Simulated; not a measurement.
# YbP: pressure against volume

The task here is to estimate one member of a computed series from the others.

Computed with an electronic-structure code (DFT PBEsol, scalar-relativistic, unless a step's input says otherwise).

### The structure to begin with

Symmetry: Fm-3m, No. 225, cubic system. The conventional cell has a = 5.800 Å, b = 5.800 Å, c = 5.800 Å, α = 90.00°, β = 90.00°, γ = 90.00°. Around Yb (site symmetry m-3m) lie 6 P at 2.90 Å. P (site symmetry m-3m) has 6 Yb at 2.90 Å as nearest neighbours.

Structure file:

```
Yb P
1.0
     0.00000    2.90012    2.90012
     2.90012    0.00000    2.90012
     2.90012    2.90012    0.00000
Yb P
1 1
Cartesian
  2.9001 2.9001 2.9001
  0.0000 0.0000 0.0000
```

The cell is one relaxed in the Materials Project, used as it stands.

Atoms are numbered in the order of the input: Yb1, P2.

Set-up of the first run:

input.yaml reads:

```yaml
crystal:
  lattice:
    - [0.0, 2.8509519937, 2.8509519937]
    - [2.8509519937, 0.0, 2.8509519937]
    - [2.8509519937, 2.8509519937, 0.0]
  atoms:
    - { symbol: Yb, position: [0.5, 0.5, 0.5] }
    - { symbol: P, position: [0.0, 0.0, 0.0] }
kpoints:
  mp_grid: { grid: [12, 12, 12] }
scf:
  occupations: { method: fermi_dirac, width: 0.03 }
hamiltonian:
  xc: pbesol
  pseudopotentials: { kind: all_electron, lapw: { basis_error: 0.0005 } }
output:
  forces: true
  stress: true
  eigenvalues: true
```

Among the steps run: Volume × 0.95, LAPW; Volume × 0.95, PAW; Volume × 0.95, crystal datasets; Volume × 0.975, LAPW; Volume × 0.975, PAW; Volume × 1.025, LAPW; Volume × 1.025, PAW; Volume × 1.05, LAPW; Volume × 1.05, PAW; Volume × 1.05, crystal datasets.

One of the session's tables, all rows but one given; the rest of the session is left out.

It belongs to the step «Fits». 

| method | volume (Å³/atom) | pressure (GPa) |
| --- | --- | --- |
| LAPW | 23.172 | -5.98 |
| LAPW | 23.782 | -7.16 |
| LAPW | 24.392 | -8.17 |
| LAPW | 25.002 | -9.03 |
| LAPW | 25.612 | -9.77 |
| PAW | 23.172 | -5.99 |
| PAW | 23.782 | -7.17 |
| PAW | 24.392 | -8.18 |
| PAW | 25.002 | ? |
| PAW | 25.612 | -9.79 |
| crystal datasets | 23.172 | -5.98 |
| crystal datasets | 24.392 | -8.17 |
| crystal datasets | 25.612 | -9.78 |

**Question.** Estimate the row for PAW, 25.002.

**Answer.** pressure (GPa): -9.05. In the column «pressure (GPa)» it lies between LAPW, 25.612 (-9.77) and LAPW, 25.002 (-9.03).

Caveats from the session: No U acts on the open f shell, so these are results of the method and may differ from the real material's. Warnings in the runs' records: gradients without spin orbit, crystal datasets made.

Timing: 13 timed runs behind this (inputs of 2 atoms) took 5.2 to 41 s of wall time each (median 18 s), on one thread (processor not recorded). The program was a development build.
